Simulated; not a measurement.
Input for the program (plane-wave DFT, PAW):

```yaml
crystal:
  lattice:
    - [6.3931260411, 0.0, 0.0]
    - [-3.1965630206, 5.5366095612, 0.0]
    - [0.0, 0.0, 27.8705792754]
  atoms:
    - { symbol: "N", position: [0.1666666667, 0.3333333333, 0.2870410378] }
    - { symbol: "N", position: [0.1666666667, 0.8333333333, 0.2870410378] }
    - { symbol: "N", position: [0.6666666667, 0.3333333333, 0.2870410378] }
    - { symbol: "N", position: [0.6666666667, 0.8333333333, 0.2870410378] }
    - { symbol: Ga, position: [0.3333333333, 0.1666666667, 0.3100984248] }
    - { symbol: Ga, position: [0.3333333333, 0.6666666667, 0.3100984248] }
    - { symbol: Ga, position: [0.8333333333, 0.1666666667, 0.3100984248] }
    - { symbol: Ga, position: [0.8333333333, 0.6666666667, 0.3100984248] }
    - { symbol: "N", position: [0.3333333333, 0.1666666667, 0.3804831399] }
    - { symbol: "N", position: [0.3333333333, 0.6666666667, 0.3804831399] }
    - { symbol: "N", position: [0.8333333333, 0.1666666667, 0.3804831399] }
    - { symbol: "N", position: [0.8333333333, 0.6666666667, 0.3804831399] }
    - { symbol: Ga, position: [0.1666666667, 0.3333333333, 0.4035405269] }
    - { symbol: Ga, position: [0.1666666667, 0.8333333333, 0.4035405269] }
    - { symbol: Ga, position: [0.6666666667, 0.3333333333, 0.4035405269] }
    - { symbol: Ga, position: [0.6666666667, 0.8333333333, 0.4035405269] }
    - { symbol: "N", position: [0.1666666667, 0.3333333333, 0.4763427208] }
    - { symbol: "N", position: [0.1666666667, 0.8333333333, 0.4763427208] }
    - { symbol: "N", position: [0.6666666667, 0.3333333333, 0.4763427208] }
    - { symbol: "N", position: [0.6666666667, 0.8333333333, 0.4763427208] }
    - { symbol: Ga, position: [0.3333333333, 0.1666666667, 0.496414804] }
    - { symbol: Ga, position: [0.3333333333, 0.6666666667, 0.496414804] }
    - { symbol: Ga, position: [0.8333333333, 0.1666666667, 0.496414804] }
    - { symbol: Ga, position: [0.8333333333, 0.6666666667, 0.496414804] }
    - { symbol: "N", position: [0.3333333333, 0.1666666667, 0.5704367501] }
    - { symbol: "N", position: [0.3333333333, 0.6666666667, 0.5704367501] }
    - { symbol: "N", position: [0.8333333333, 0.1666666667, 0.5704367501] }
    - { symbol: "N", position: [0.8333333333, 0.6666666667, 0.5704367501] }
    - { symbol: Ga, position: [0.1666666667, 0.3333333333, 0.5913333808] }
    - { symbol: Ga, position: [0.1666666667, 0.8333333333, 0.5913333808] }
    - { symbol: Ga, position: [0.6666666667, 0.3333333333, 0.5913333808] }
    - { symbol: Ga, position: [0.6666666667, 0.8333333333, 0.5913333808] }
    - { symbol: F, position: [0.6666666667, 0.8333333333, 0.6846217181] }
    - { symbol: F, position: [0.6666666667, 0.8333333333, 0.7353956897] }
basis:
  ecutwfc: 420
kpoints:
  mp_grid: { grid: [3, 3, 1] }
hamiltonian:
  xc: pbe
  dispersion: d3bj
scf:
  occupations: { method: gaussian, width: 0.05 }
output:
  forces: true
  eigenvalues: true
  write_density: true
  write_potential: true
  elf: true
  volumetric_format: npy
relax:
  adjacent_minimum: "off"
  f_tol: 0.04
  max_steps: 100
  constraints: [{ sites: [0, 1, 2, 3, 4, 5, 6, 7, 8, 9, 10, 11, 12, 13, 14, 15] }]
efield:
  axis: 3
  dipole_correction: true
  ramp_width: 0.04
```

Run as
```bash
dft run input.yaml --threads 4 --pin off --max-ram 10240MiB --backend cpu --events-out ev --progress --plain --runs-dir out
```

Theory: DFT PBE+D3(BJ), scalar-relativistic, plane waves, PAW.

From the run's log, abridged:

```
Pseudopotentials: kind: paw
Pseudopotential: N, paw, valence charge 5, recommended cutoff 420 eV (normal)
Pseudopotential: Ga, paw, valence charge 13, recommended cutoff 420 eV (normal)
Pseudopotential: F, paw, valence charge 7, recommended cutoff 420 eV (normal)
Functional definition: PBE
Crystal: 34 atoms, lattice volume = 986.514 Å³
Basis set: ecut = 420 eV, 19329 PW (Γ), exchange–correlation on 90×90×384 points (8 copies of the dense FFT grid, shifted against one another)
Bands: 185, of which v1, the nominal top of the filled ones, is band 151 counted from 1 (150 counted from 0)
Symmetry: 6 space group operations
Space group: P3m1 (ITA 156), of the structure as read, at distance tolerance 1.0e-4 Å
k-points: 3 of 9 (time reversal used)
Initial density: superposition of atomic densities (neutral atoms: chi_scale 0, normalization atom), corrected by the library's trained network
Initial wavefunctions: pseudopotential atomic-orbital guess
Functional: x = pbe(κ = 0.804, μ = 0.21951497), c = pbe(β = 0.06672455)
SCF iter   1: F=—  HF=-68292.059690 eV  |F-HF|=—  |Δ(HF+E_count)|=         —  Δρ=1.91e-2  dr2=4.55e0  ethr=1.77e-3  p=0.323 e·Å  D=5.93e-2 V/Å  ΔV_dip=-1.65 eV  dr2_dipole=1.61e-2  V_vac-E_F(+/−)=5.78/7.43 eV  ⟨swp⟩=7.3  Hψ=2243  notcnv=0  defer=64
efield: sawtooth ramp at fractional position 0.9912 (placed from the atoms, in the widest stretch of the axis that holds none; the zero of the levels goes with the place), width 0.0400; the density the first Hamiltonian is built on has a dipole p = 0.323 e·Å; the dipole correction subtracts the counter field D = 5.93e-2 V/Å, which shifts the + side's vacuum level by -1.65 eV against the − side's; the planar-averaged density in the ramp window peaks in size at 2.0e-5 e/Å³
SCF iter   2: F=—  HF=-68297.147174 eV  |F-HF|=—  |Δ(HF+E_count)|=    5.09e0  Δρ=4.74e-2  dr2=2.99e2  ethr=1.50e-3  p=0.496 e·Å  D=9.09e-2 V/Å  ΔV_dip=-2.53 eV  dr2_dipole=1.54e2  V_vac-E_F(+/−)=5.26/7.80 eV  ⟨swp⟩=3.0  Hψ=1118  notcnv=0  defer=82  recentre
SCF iter   3: F=—  HF=-68291.809843 eV  |F-HF|=—  |Δ(HF+E_count)|=    5.34e0  Δρ=1.14e-2  dr2=2.11e0  ethr=1.50e-3  p=0.353 e·Å  D=6.47e-2 V/Å  ΔV_dip=-1.80 eV  dr2_dipole=5.42e-2  V_vac-E_F(+/−)=5.71/7.51 eV  ⟨swp⟩=3.3  Hψ=835  notcnv=0  defer=70
SCF iter   4: F=—  HF=-68291.678953 eV  |F-HF|=—  |Δ(HF+E_count)|=   1.31e-1  Δρ=8.03e-3  dr2=3.62e0  ethr=6.99e-4  p=0.393 e·Å  D=7.21e-2 V/Å  ΔV_dip=-2.01 eV  dr2_dipole=2.12e0  V_vac-E_F(+/−)=5.58/7.59 eV  ⟨swp⟩=2.0  Hψ=605  notcnv=0  defer=78  recentre
SCF iter   5: F=—  HF=-68291.728424 eV  |F-HF|=—  |Δ(HF+E_count)|=   4.95e-2  Δρ=6.53e-3  dr2=5.63e-1  ethr=6.99e-4  p=0.383 e·Å  D=7.03e-2 V/Å  ΔV_dip=-1.96 eV  dr2_dipole=3.82e-3  V_vac-E_F(+/−)=5.64/7.60 eV  ⟨swp⟩=2.0  Hψ=534  notcnv=0  defer=79
SCF iter   6: F=—  HF=-68291.705966 eV  |F-HF|=—  |Δ(HF+E_count)|=   2.25e-2  Δρ=4.33e-3  dr2=2.83e-1  ethr=1.86e-4  p=0.397 e·Å  D=7.28e-2 V/Å  ΔV_dip=-2.03 eV  dr2_dipole=1.28e-1  V_vac-E_F(+/−)=5.62/7.65 eV  ⟨swp⟩=2.0  Hψ=533  notcnv=0  defer=86
SCF iter   7: F=—  HF=-68291.708670 eV  |F-HF|=—  |Δ(HF+E_count)|=   2.70e-3  Δρ=2.61e-3  dr2=7.37e-2  ethr=9.36e-5  p=0.393 e·Å  D=7.22e-2 V/Å  ΔV_dip=-2.01 eV  dr2_dipole=1.04e-2  V_vac-E_F(+/−)=5.67/7.68 eV  ⟨swp⟩=2.0  Hψ=526  notcnv=0  defer=86
SCF iter   8: F=—  HF=-68291.713010 eV  |F-HF|=—  |Δ(HF+E_count)|=   4.34e-3  Δρ=1.95e-3  dr2=3.09e-1  ethr=2.44e-5  p=0.379 e·Å  D=6.95e-2 V/Å  ΔV_dip=-1.94 eV  dr2_dipole=1.51e-1  V_vac-E_F(+/−)=5.75/7.68 eV  ⟨swp⟩=2.0  Hψ=1022  notcnv=0  defer=82  recentre
SCF iter   9: F=—  HF=-68291.719237 eV  |F-HF|=—  |Δ(HF+E_count)|=   6.23e-3  Δρ=1.40e-3  dr2=1.89e-1  ethr=2.44e-5  p=0.371 e·Å  D=6.81e-2 V/Å  ΔV_dip=-1.90 eV  dr2_dipole=9.95e-2  V_vac-E_F(+/−)=5.78/7.67 eV  ⟨swp⟩=2.0  Hψ=759  notcnv=0  defer=82
SCF iter  10: F=—  HF=-68291.720566 eV  |F-HF|=—  |Δ(HF+E_count)|=   1.33e-3  Δρ=1.45e-3  dr2=1.31e-1  ethr=2.44e-5  p=0.369 e·Å  D=6.78e-2 V/Å  ΔV_dip=-1.89 eV  dr2_dipole=6.73e-2  V_vac-E_F(+/−)=5.79/7.68 eV  ⟨swp⟩=1.0  Hψ=473  notcnv=0  defer=82
SCF iter  11: F=—  HF=-68291.719911 eV  |F-HF|=—  |Δ(HF+E_count)|=   6.55e-4  Δρ=8.22e-4  dr2=6.15e-2  ethr=2.44e-5  p=0.365 e·Å  D=6.70e-2 V/Å  ΔV_dip=-1.87 eV  dr2_dipole=3.61e-2  V_vac-E_F(+/−)=5.81/7.67 eV  ⟨swp⟩=1.3  Hψ=474  notcnv=0  defer=82
SCF iter  12: F=—  HF=-68291.719562 eV  |F-HF|=—  |Δ(HF+E_count)|=   3.50e-4  Δρ=4.72e-4  dr2=1.18e-2  ethr=2.04e-5  p=0.363 e·Å  D=6.67e-2 V/Å  ΔV_dip=-1.86 eV  dr2_dipole=6.85e-3  V_vac-E_F(+/−)=5.81/7.67 eV  ⟨swp⟩=1.0  Hψ=473  notcnv=0  defer=82
SCF iter  13: F=—  HF=-68291.719617 eV  |F-HF|=—  |Δ(HF+E_count)|=   5.47e-5  Δρ=2.00e-4  dr2=1.48e-3  ethr=3.92e-6  p=0.362 e·Å  D=6.64e-2 V/Å  ΔV_dip=-1.85 eV  dr2_dipole=8.80e-4  V_vac-E_F(+/−)=5.81/7.66 eV  ⟨swp⟩=1.3  Hψ=529  notcnv=0  defer=82
SCF iter  14: F=—  HF=-68291.719661 eV  |F-HF|=—  |Δ(HF+E_count)|=   4.45e-5  Δρ=1.01e-4  dr2=3.65e-4  ethr=4.90e-7  p=0.362 e·Å  D=6.64e-2 V/Å  ΔV_dip=-1.85 eV  dr2_dipole=1.89e-4  V_vac-E_F(+/−)=5.81/7.66 eV  ⟨swp⟩=1.7  Hψ=655  notcnv=0  defer=82
SCF iter  15: F=—  HF=-68291.719691 eV  |F-HF|=—  |Δ(HF+E_count)|=   3.00e-5  Δρ=6.86e-5  dr2=7.57e-5  ethr=1.21e-7  p=0.362 e·Å  D=6.65e-2 V/Å  ΔV_dip=-1.85 eV  dr2_dipole=1.87e-5  V_vac-E_F(+/−)=5.81/7.66 eV  ⟨swp⟩=2.0  Hψ=602  notcnv=0  defer=82
SCF iter  16: F=-68291.719674 eV  HF=-68291.719695 eV  |F-HF|=2.13e-5  |Δ(HF+E_count)|=   4.03e-6  Δρ=3.04e-5  dr2=2.90e-5  ethr=1.32e-8  p=0.363 e·Å  D=6.65e-2 V/Å  ΔV_dip=-1.85 eV  dr2_dipole=6.05e-6  V_vac-E_F(+/−)=5.81/7.66 eV  ⟨swp⟩=25.0  Hψ=6947  notcnv=0
SCF 1 converged in 16 iterations: F = -68291.719674 eV  dr2 = 2.90e-5
relax step   1: F+E_penalty+E_count = -68291.71967391 eV  Δ(F+E_penalty+E_count) = +0.000e0 eV  max|allowed force component| = 6.479e0 eV/Å  Δτ_max = 0.0000 Å  (16 SCF iters, dr2 threshold 4.00e-5 eV, accepted)
Initial density: handed on by an earlier stage of this run
Initial wavefunctions: those handed on with the density
SCF iter   1: F=—  HF=-68293.527527 eV  |F-HF|=—  |Δ(HF+E_count)|=         —  Δρ=3.30e-2  dr2=2.49e1  ethr=3.10e-3  p=0.363 e·Å  D=6.65e-2 V/Å  ΔV_dip=-1.85 eV  dr2_dipole=1.42e1  V_vac-E_F(+/−)=5.83/7.69 eV  ⟨swp⟩=3.7  Hψ=1250  notcnv=0  defer=67
   ...
SCF iter  12: F=—  HF=-68295.016077 eV  |F-HF|=—  |Δ(HF+E_count)|=   5.62e-6  Δρ=1.13e-4  dr2=6.31e-5  ethr=4.51e-9  p=-0.248 e·Å  D=-4.54e-2 V/Å  ΔV_dip=1.27 eV  dr2_dipole=1.31e-5  V_vac-E_F(+/−)=8.97/7.71 eV  ⟨swp⟩=2.0  Hψ=918  notcnv=0  defer=85  recentre
SCF iter  13: F=—  HF=-68295.016077 eV  |F-HF|=—  |Δ(HF+E_count)|=   1.41e-7  Δρ=4.74e-5  dr2=1.41e-5  ethr=4.51e-9  p=-0.248 e·Å  D=-4.54e-2 V/Å  ΔV_dip=1.27 eV  dr2_dipole=4.44e-6  V_vac-E_F(+/−)=8.97/7.71 eV  ⟨swp⟩=2.0  Hψ=769  notcnv=0  defer=85
SCF iter  14: F=—  HF=-68295.016077 eV  |F-HF|=—  |Δ(HF+E_count)|=   2.96e-7  Δρ=1.81e-5  dr2=3.85e-6  ethr=4.51e-9  p=-0.248 e·Å  D=-4.55e-2 V/Å  ΔV_dip=1.27 eV  dr2_dipole=6.09e-7  V_vac-E_F(+/−)=8.97/7.71 eV  ⟨swp⟩=2.0  Hψ=487  notcnv=0  defer=85
SCF iter  15: F=—  HF=-68295.016076 eV  |F-HF|=—  |Δ(HF+E_count)|=   1.12e-6  Δρ=9.67e-6  dr2=1.33e-6  ethr=1.28e-9  p=-0.248 e·Å  D=-4.55e-2 V/Å  ΔV_dip=1.27 eV  dr2_dipole=4.97e-8  V_vac-E_F(+/−)=8.97/7.71 eV  ⟨swp⟩=2.0  Hψ=532  notcnv=0  defer=85
SCF iter  16: F=—  HF=-68295.016079 eV  |F-HF|=—  |Δ(HF+E_count)|=   2.60e-6  Δρ=5.97e-6  dr2=5.64e-7  ethr=4.41e-10  p=-0.248 e·Å  D=-4.55e-2 V/Å  ΔV_dip=1.27 eV  dr2_dipole=8.08e-8  V_vac-E_F(+/−)=8.97/7.71 eV  ⟨swp⟩=2.0  Hψ=540  notcnv=0  defer=85
SCF iter  17: F=—  HF=-68295.016079 eV  |F-HF|=—  |Δ(HF+E_count)|=   2.02e-7  Δρ=3.81e-6  dr2=3.17e-7  ethr=1.87e-10  p=-0.248 e·Å  D=-4.55e-2 V/Å  ΔV_dip=1.27 eV  dr2_dipole=1.07e-7  V_vac-E_F(+/−)=8.97/7.71 eV  ⟨swp⟩=2.0  Hψ=663  notcnv=0  defer=85
SCF iter  18: F=—  HF=-68295.016079 eV  |F-HF|=—  |Δ(HF+E_count)|=   3.49e-8  Δρ=1.03e-5  dr2=1.47e-6  ethr=1.05e-10  p=-0.248 e·Å  D=-4.55e-2 V/Å  ΔV_dip=1.27 eV  dr2_dipole=7.86e-7  V_vac-E_F(+/−)=8.97/7.71 eV  ⟨swp⟩=2.0  Hψ=491  notcnv=0  defer=85  recentre
SCF iter  19: F=—  HF=-68295.016079 eV  |F-HF|=—  |Δ(HF+E_count)|=   2.18e-8  Δρ=8.09e-6  dr2=3.82e-7  ethr=1.05e-10  p=-0.248 e·Å  D=-4.55e-2 V/Å  ΔV_dip=1.27 eV  dr2_dipole=1.57e-7  V_vac-E_F(+/−)=8.97/7.71 eV  ⟨swp⟩=1.0  Hψ=470  notcnv=0  defer=85
SCF iter  20: F=-68295.016079 eV  HF=-68295.016079 eV  |F-HF|=1.35e-7  |Δ(HF+E_count)|=   7.23e-8  Δρ=5.70e-7  dr2=4.95e-9  ethr=3.31e-11  p=-0.248 e·Å  D=-4.55e-2 V/Å  ΔV_dip=1.27 eV  dr2_dipole=7.91e-10  V_vac-E_F(+/−)=8.97/7.71 eV  ⟨swp⟩=17.7  Hψ=4927  notcnv=0
SCF 8 converged in 20 iterations: F = -68295.016079 eV  dr2 = 4.95e-9
relax step   8: F+E_penalty+E_count = -68295.01607939 eV  Δ(F+E_penalty+E_count) = -2.416e-3 eV  max|allowed force component| = 3.942e-2 eV/Å  Δτ_max = 0.0627 Å  (20 SCF iters, accepted)
WARN: The output density's exchange-correlation potential varies sharply where the density is thin. Do not read a vacuum level from v_tot or v_xc, or from such a field of the output density. On a cell that repeats whose density bears no net charge and no dipole along the vacuum's axis use v_es (v_loc + v_h of the components); under efield.dipole_correction with no amplitude use v_es + v_field, which holds any external_charges[].barrier, or the levels of the report's work_function block, which leave it out; under a non-zero efield.amplitude the vacuum is tilted and has no level; on a cell that repeats and bears such a dipole with no correction it is tilted too, and efield.dipole_correction wi ...
SCF converged after 20 iterations
Free energy (F): -68295.016079 eV
Harris-Foulkes:  -68295.016079 eV  (|F-HF|=1.35e-7)
Internal energy: -68294.928043 eV  (E = F + TS)
E sigma→0 (E₀):  -68294.972061 eV
Entropy (-TS):   -0.088037 eV (-2.589 meV/atom)
Fermi energy:    -0.658581 eV
Dipole field:    D = -0.045499 V/Å  (p = -0.248054 e·Å, saw-weighted, corrected)
Work function:   Φ+ = 8.9747 eV   Φ− = 7.7066 eV
Levels:          The Fermi level and band energies are counted from a zero that moves with the ramp; work functions are not
--- Per-component energies (eV) ---
  E_band       = -3588.655080
  E_kinetic    = 4333.275820
  E_local      = -422870.130120  (includes V_loc(G=0)·N_el)
  E_nonlocal   = 7734.958249
  E_hartree    = 208340.069139
  E_xc         = -2207.991935
  E_vxc        = -2332.936570  (∫ρ·V_xc dr)
  E_paw        = -34314.768734  (= ΣΔE_a)
  E_vpaw       = -7112.908379  (= ΣTr[D̂ρ^β])
  E_aug_tail   = 0.004296  (compensation charges beyond the density's cutoff)
  E_efield     = 0.005643  (sawtooth field / dipole correction)
  E_vefield    = -21.090081  (∫n·V_field dr)
  E_ewald      = 170696.124231
  E_disp       = -6.474633  (pairwise vdW)
  E_smearing   = -0.088037  (= −TS)
--- Forces (eV/Å), atoms counted from 1 ---
  atom   1  N     -0.00343746     0.00198462     1.39394236
  atom   2  N      0.00000000    -0.00396923     1.39394236
  atom   3  N      0.00343746     0.00198462     1.39394236
  atom   4  N      0.00000000     0.00000000     1.41718957
  atom   5  Ga     0.00000000     0.00000000    -2.42669754
  atom   6  Ga    -0.00350393    -0.00202299    -2.42631221
  atom   7  Ga     0.00000000     0.00404599    -2.42631221
  atom   8  Ga     0.00350393    -0.00202299    -2.42631221
  atom   9  N      0.00000000     0.00000000     2.08767531
  atom  10  N     -0.00842058    -0.00486163     2.05503712
  atom  11  N      0.00000000     0.00972325     2.05503712
  atom  12  N      0.00842058    -0.00486163     2.05503712
  atom  13  Ga    -0.00565515     0.00326500    -1.03152816
  atom  14  Ga     0.00000000    -0.00653000    -1.03152816
  atom  15  Ga     0.00565515     0.00326500    -1.03152816
  atom  16  Ga     0.00000000     0.00000000    -1.03632442
  atom  17  N      0.00554279    -0.00320013    -0.00888631
  atom  18  N      0.00000000     0.00640026    -0.00888631
  atom  19  N     -0.00554279    -0.00320013    -0.00888631
  atom  20  N      0.00000000     0.00000000    -0.01283213
  atom  21  Ga     0.00000000     0.00000000    -0.00409832
  atom  22  Ga     0.00222519     0.00128471     0.02348147
  atom  23  Ga     0.00000000    -0.00256943     0.02348147
  atom  24  Ga    -0.00222519     0.00128471     0.02348147
  atom  25  N      0.00000000     0.00000000    -0.00455627
  atom  26  N      0.00645081     0.00372438    -0.01086480
  atom  27  N      0.00000000    -0.00744876    -0.01086480
  atom  28  N     -0.00645081     0.00372438    -0.01086480
  atom  29  Ga    -0.01661994     0.00959553    -0.00141219
  atom  30  Ga     0.00000000    -0.01919105    -0.00141219
  atom  31  Ga     0.01661994     0.00959553    -0.00141219
  atom  32  Ga     0.00000000     0.00000000     0.03941530
  atom  33  F      0.00000000     0.00000000    -0.03554115
  atom  34  F      0.00000000     0.00000000    -0.00466037
--- Band table (eV) ---
  k-point 0: bands = ["-23.9599", "-19.3525", "-19.1118", "-18.6202", "-18.5155", "-18.5155", "-18.3940", "-17.9232", "-17.9232", "-17.9032", "-17.2546", "-17.2546", "-17.2421", "-17.2421", "-17.2091", "-17.1919", "-17.1189", "-17.1189", "-17.0755", "-17.0755", "-17.0385", "-16.9572", "-16.9497", "-16.6485", "-16.6485", "-16.6216", "-16.5973", "-16.5973", "-16.5334", "-16.5334", "-16.4978", "-16.4770", "-16.4770", "-16.3773", "-16.3773", "-16.3537", "-16.3487", "-16.2988", "-16.2988", "-16.2479", "-16.2479", "-16.1973", "-16.1973", "-16.1696", "-16.0978", "-16.0978", "-16.0908", "-15.8155", "-15.4419", "-15.4419", "-15.4279", "-15.3330", "-15.3244", "-15.3244", "-15.2494", "-15.2417", "-15.2 ...
  k-point 1: bands = ["-23.9598", "-19.3525", "-18.9354", "-18.6562", "-18.5518", "-18.5100", "-18.2431", "-17.9981", "-17.9148", "-17.9013", "-17.2761", "-17.2610", "-17.2458", "-17.2305", "-17.2026", "-17.1818", "-17.1333", "-17.1169", "-17.1010", "-17.0649", "-16.9957", "-16.9000", "-16.8476", "-16.6950", "-16.6546", "-16.6538", "-16.6069", "-16.5906", "-16.5252", "-16.4991", "-16.4822", "-16.4578", "-16.4554", "-16.3921", "-16.3844", "-16.3628", "-16.3477", "-16.3158", "-16.3145", "-16.2781", "-16.2571", "-16.2346", "-16.2200", "-16.2039", "-16.1283", "-16.1004", "-16.0632", "-15.8759", "-15.7012", "-15.4681", "-15.4546", "-15.4260", "-15.2849", "-15.2783", "-15.2509", "-15.2501", "-15.2 ...
  k-point 2: bands = ["-23.9597", "-19.3524", "-18.7804", "-18.6669", "-18.6556", "-18.4920", "-18.0569", "-18.0518", "-18.0337", "-17.8685", "-17.2914", "-17.2636", "-17.2499", "-17.2187", "-17.2101", "-17.1520", "-17.1387", "-17.1378", "-17.0975", "-17.0587", "-17.0261", "-16.8060", "-16.7343", "-16.7160", "-16.7010", "-16.6886", "-16.6166", "-16.5762", "-16.5352", "-16.5001", "-16.4700", "-16.4252", "-16.4103", "-16.4074", "-16.3819", "-16.3638", "-16.3268", "-16.3217", "-16.3131", "-16.3068", "-16.2607", "-16.2499", "-16.2271", "-16.2251", "-16.1651", "-16.1100", "-16.0341", "-15.9652", "-15.9029", "-15.5621", "-15.4688", "-15.4449", "-15.3585", "-15.2679", "-15.2663", "-15.2587", "-15.2 ...
--- Relaxed structure (8 steps of the walk, 8 accepted, 0 SCFs on fresh bases) ---
  F+E_penalty+E_count = -68295.01607939 eV   max|allowed force component| = 3.942e-2 eV/Å
  atoms:
    - { symbol: N, position: [0.16666666, 0.33333333, 0.2870410378] }
    - { symbol: N, position: [0.16666666, 0.83333333, 0.2870410378] }
    - { symbol: N, position: [0.66666666, 0.33333333, 0.2870410378] }
    - { symbol: N, position: [0.66666666, 0.83333333, 0.2870410378] }
    - { symbol: Ga, position: [0.33333333, 0.16666666, 0.31009842] }
    - { symbol: Ga, position: [0.33333333, 0.66666666, 0.31009842] }
    - { symbol: Ga, position: [0.83333333, 0.16666666, 0.31009842] }
    - { symbol: Ga, position: [0.83333333, 0.66666666, 0.31009842] }
    - { symbol: N, position: [0.33333333, 0.16666666, 0.38048313] }
    - { symbol: N, position: [0.33333333, 0.66666666, 0.38048313] }
    - { symbol: N, position: [0.83333333, 0.16666666, 0.38048313] }
    - { symbol: N, position: [0.83333333, 0.66666666, 0.38048313] }
    - { symbol: Ga, position: [0.16666666, 0.33333333, 0.40354052] }
    - { symbol: Ga, position: [0.16666666, 0.83333333, 0.40354052] }
    - { symbol: Ga, position: [0.66666666, 0.33333333, 0.40354052] }
    - { symbol: Ga, position: [0.66666666, 0.83333333, 0.40354052] }
    - { symbol: N, position: [0.16664547, 0.33335452, 0.47768131] }
    - { symbol: N, position: [0.16664547, 0.83329094, 0.47768131] }
    - { symbol: N, position: [0.66670905, 0.33335452, 0.47768131] }
    - { symbol: N, position: [0.66666666, 0.83333333, 0.47683499] }
    - { symbol: Ga, position: [0.33333333, 0.16666666, 0.49595768] }
    - { symbol: Ga, position: [0.33499010, 0.66749505, 0.49662228] }
    - { symbol: Ga, position: [0.83250494, 0.16500989, 0.49662228] }
    - { symbol: Ga, position: [0.83250494, 0.66749505, 0.49662228] }
    - { symbol: N, position: [0.33333333, 0.16666666, 0.57494849] }
    - { symbol: N, position: [0.33480524, 0.66740262, 0.57101723] }
    - { symbol: N, position: [0.83259737, 0.16519475, 0.57101723] }
    - { symbol: N, position: [0.83259737, 0.66740262, 0.57101723] }
    - { symbol: Ga, position: [0.16453909, 0.33546090, 0.58805672] }
    - { symbol: Ga, position: [0.16453909, 0.82907819, 0.58805672] }
    - { symbol: Ga, position: [0.67092180, 0.33546090, 0.58805672] }
    - { symbol: Ga, position: [0.66666666, 0.83333333, 0.59402203] }
    - { symbol: F, position: [0.66666666, 0.83333333, 0.65703947] }
    - { symbol: F, position: [0.66666666, 0.83333333, 0.74673241] }
```

The relaxation met its thresholds.

The run took 6 min on 4 threads of Arm Neoverse V1, with other jobs on the host, peak memory 2.5 GiB.